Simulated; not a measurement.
Start of a relaxation, (110) slab as cut from the bulk (ZrS, Fm-3m (No. 225), (1 1 0) face):

```xyz
12
Lattice="3.6530 0.0000 0.0000 0.0000 5.1662 0.0000 0.0000 0.0000 24.1326" Properties=species:S:1:pos:R:3 pbc="T T T"
Zr    1.8265    2.5831    7.5000
S     1.8265    0.0000    7.5000
Zr    0.0000    0.0000    9.3265
S     0.0000    2.5831    9.3265
Zr    1.8265    2.5831   11.1530
S     1.8265    0.0000   11.1530
Zr    0.0000    0.0000   12.9795
S     0.0000    2.5831   12.9795
Zr    1.8265    2.5831   14.8060
S     1.8265    0.0000   14.8060
Zr    0.0000    0.0000   16.6326
S     0.0000    2.5831   16.6326
```

Theory: DFT PBEsol, scalar-relativistic, plane waves, PAW. Settings: cutoff 420 eV, Γ-centred mesh 10×7×1 on the computed 12-atom cell, Gaussian smearing of 0.10 eV; no spin polarisation. A dipole correction removes the field between periodic images along c.

All atoms are free. The cell is fixed. Force threshold 0.02 eV/Å.

```tsv
step	E − E_final (eV)	largest force (eV/Å)
1	1.085	2.199
2	0.266	0.780
3	0.123	0.402
4	0.110	0.356
5	0.047	0.199
6	0.040	0.366
7	0.001	0.045
8	0.000	0.007
```

Problem. What is the final structure?

Solution.
```xyz
12
Lattice="3.6530 0.0000 0.0000 0.0000 5.1662 0.0000 0.0000 0.0000 24.1326" Properties=species:S:1:pos:R:3 pbc="T T T"
Zr    1.8265    2.5831    7.8233
S     1.8265    0.0000    7.2138
Zr    0.0000    0.0000    9.0402
S     0.0000    2.5831    9.4572
Zr    1.8265    2.5831   11.3573
S     1.8265    0.0000   10.9739
Zr    0.0000    0.0000   12.7753
S     0.0000    2.5831   13.1586
Zr    1.8265    2.5831   15.0923
S     1.8265    0.0000   14.6753
Zr    0.0000    0.0000   16.3092
S     0.0000    2.5831   16.9187
```

Cost: 1 run of about 10 core-minutes, on AMD EPYC 7R43 (Zen 3) (shared hosts).